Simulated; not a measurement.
Runs of the program on CuO (Tenorite). It takes space group C2/c (No. 15, monoclinic). Conventional cell: a = 4.684 Å, b = 3.423 Å, c = 5.129 Å, α = 90.00°, β = 99.54°, γ = 90.00°. Cu (site symmetry -1) is surrounded by 4 O at 1.95 to 1.96 Å. Around O (site symmetry 2) lie 4 Cu at 1.95 to 1.96 Å.

```csv
potentials or basis,cutoff (eV),basis error allowed,pressure (GPa),largest force (eV/Å)
"all-electron LAPW, scalar-relativistic",406,0.002 eV/atom,-2.7,0.36
all-electron PAW datasets made for the crystal,480,-,-2.7,0.36
"all-electron LAPW, inner shells corrected to Dirac's equation",406,0.002 eV/atom,-2.7,0.36
"all-electron LAPW, non-relativistic",406,0.002 eV/atom,(a),0.24
```

Alike in all rows: task band structure; level PBEsol; no spin polarisation; cell as given; k mesh 10 × 10 × 5; smearing fermi-dirac 0.05 eV.

Task: Fill in the values left out.

Result: (a) -0.5.

Caveats: the run has no spin polarisation.

The runs don't all hold the same shells in valence.

Cost: 4 timed runs behind this (PBEsol band structure; inputs of 4 atoms) took 24 to 43 s of wall time each, on 2 threads of Arm Neoverse V2. The hosts were shared, so the times are rough. The program was a development build.
